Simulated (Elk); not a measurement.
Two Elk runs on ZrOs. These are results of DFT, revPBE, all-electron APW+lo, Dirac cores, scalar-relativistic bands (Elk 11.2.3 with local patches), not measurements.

Command: `OMP_NUM_THREADS=1 elk` The run took 66 s on 1 thread of Arm Neoverse V1, on a shared host, peak memory 0.1 GiB.

```
tasks
  0
  110
  115
  10

xctype
  21

rgkmax
  7

gmaxvr
  10

lmaxapw
  12

lmaxo
  8

lmaxi
  3

nrmtscf
  2.5

nempty
  8

epspot
  1e-06

epsengy
  0.0001

maxscl
  100

swidth
  0.004

stype
  0

lradstp
  4

mixtype
  3

hmaxvr
  4

tforce
  .false.

sppath
  './'

avec
  6.16617634465 0.00000000000 0.00000000000
  0.00000000000 6.16617634465 0.00000000000
  0.00000000000 0.00000000000 6.16617634465

atoms
  2
  'Zr.in'
  1
  0.500000000000 0.500000000000 0.500000000000   0.000 0.000 0.000
  'Os.in'
  1
  0.000000000000 0.000000000000 0.000000000000   0.000 0.000 0.000

ngridk
  10 10 10

wplot
  120 100 1
  -0.55 0.3
```

Muffin-tin radii in the species files: Zr 2.25, Os 2.42 bohr.

This run converged; total energy -20881.7351 Ha, charge error 0.0000 e; sphere charges Zr1 37.13, Os2 74.00 e; gap none; Zr1 core levels 1s 17812.3, 2s 2462.6, 2p1/2 2253.4, 2p3/2 2167.6, 3s 398.7, 3p1/2 320.9, 3p3/2 307.2, 3d3/2 170.2, 3d5/2 167.7 eV below the Fermi level; 16 SCF iterations.

A second input differs as follows:

```diff
@@ -12,5 +12,5 @@
 
 gmaxvr
-  10
+  3
 
 lmaxapw
@@ -36,5 +36,5 @@
 
 maxscl
-  100
+  50
 
 swidth
```

Problem. Does the change harm the result?

Solution. Hardly, for what is listed: the total energy stays within 1 meV/atom. The run converged; total energy -20881.7350 Ha, charge error 0.0000 e; sphere charges Zr1 37.13, Os2 74.00 e; gap none; Zr1 core levels 1s 17812.3, 2s 2462.6, 2p1/2 2253.4, 2p3/2 2167.6, 3s 398.7, 3p1/2 320.9, 3p3/2 307.2, 3d3/2 170.2, 3d5/2 167.7 eV below the Fermi level; 16 SCF iterations.
